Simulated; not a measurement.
# FeO: the effect of fixed moment

Crystal: FeO.

```
CELL_PARAMETERS angstrom
-1.60210 1.60210 2.08339
1.60210 -1.60210 2.08339
1.60210 1.60210 -2.08339
ATOMIC_POSITIONS crystal
Fe 0.00000 0.00000 0.00000
O 0.50000 0.50000 0.00000
```

The cell comes from a database or a generator and needn't be the stable form of this composition.

Alike in all runs:

```yaml
Program: an electronic-structure code
Task: single point
Functional: PBE
Potentials_or_basis: built-in PAW
Cutoff: "420 eV (not typed: the program's choice for these potentials)"
k_mesh: 10 × 10 × 10
Occupations: fermi-dirac, width 0.05 eV
```

**Question.** One run gave: energy over the lowest run 778.0 meV/atom; pressure -29.8 GPa. Which fixed moment did it use?
A. 3
B. 0.8
C. 0
D. 4.5
E. 3.8

**Answer.** C.

```tsv
fixed moment	spin	starting moments	energy over the lowest run (meV/atom)	pressure (GPa)
0	collinear spin, program default start	-	778.0	-29.8
0.8	collinear spin, ferromagnetic start	[0.8, 0.0] μB	678.3	-24.5
1.5	collinear spin, ferromagnetic start	[1.5, 0.0] μB	569.8	-24.1
2.2	collinear spin, ferromagnetic start	[2.2, 0.0] μB	397.6	-22.9
3	collinear spin, ferromagnetic start	[3.0, 0.0] μB	181.3	-17.6
3.8	collinear spin, ferromagnetic start	[3.8, 0.0] μB	0.0	-10.9
4.5	collinear spin, ferromagnetic start	[4.5, 0.0] μB	346.8	1.0
6	collinear spin, ferromagnetic start	[6.0, 0.0] μB	2638.8	39.6
```

Caveats: the total moment is fixed, so each spin has its own Fermi level; the thresholds are loose for stress; a cell with one magnetic atom can't hold antiferromagnetic order, which such compounds often take (some runs); the pressure on the cell as given is tens of GPa (some runs).

Time and hardware: 8 timed runs behind this (PBE single point; inputs of 2 atoms) needed 2.6 to 25 s of wall time each (median 4.2 s), on 2 threads of Arm Neoverse V1. Launch command: `dft run input.yaml --threads 2 --pin off --max-ram 5632MiB --backend cpu --events-out ev --progress --plain --runs-dir out`. The hosts were shared with other jobs. The program was a development build.
